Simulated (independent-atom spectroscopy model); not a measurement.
SrRh₂: X-ray fluorescence

Material: SrRh₂, density 8.555 g/cm³ (from a cell in the Crystallography Open Database). Calculated with the Sherman equation for a thick sample under monochromatic light: primary fluorescence only, ideal detector. Only a fixed set of main lines is modelled (Kα, Kβ; from Sc Lℓ, Lη, Lα, Lβ1-4,6,15, Lγ1-3; from Gd Mα and Mβ, which are rough), and Siegbahn partners within 80 eV are merged at their weighted mean. Lines under 1 keV or 0.3 % are left out.

Conditions: 20.216 keV photons, incidence 90°, take-off 30° from the surface.

```
energy (keV)  assignment  relative intensity  depth (μm)
      14.142    Sr Kα1,2               100.0          11
      15.832    Sr Kβ1,3                19.5          14
      16.085      Sr Kβ2                 2.6          15
```

The depth is the 1/e sampling depth of each line in this geometry.

No peak is listed for Rh: its lines are not excited, lie outside the range or fall under the cut.
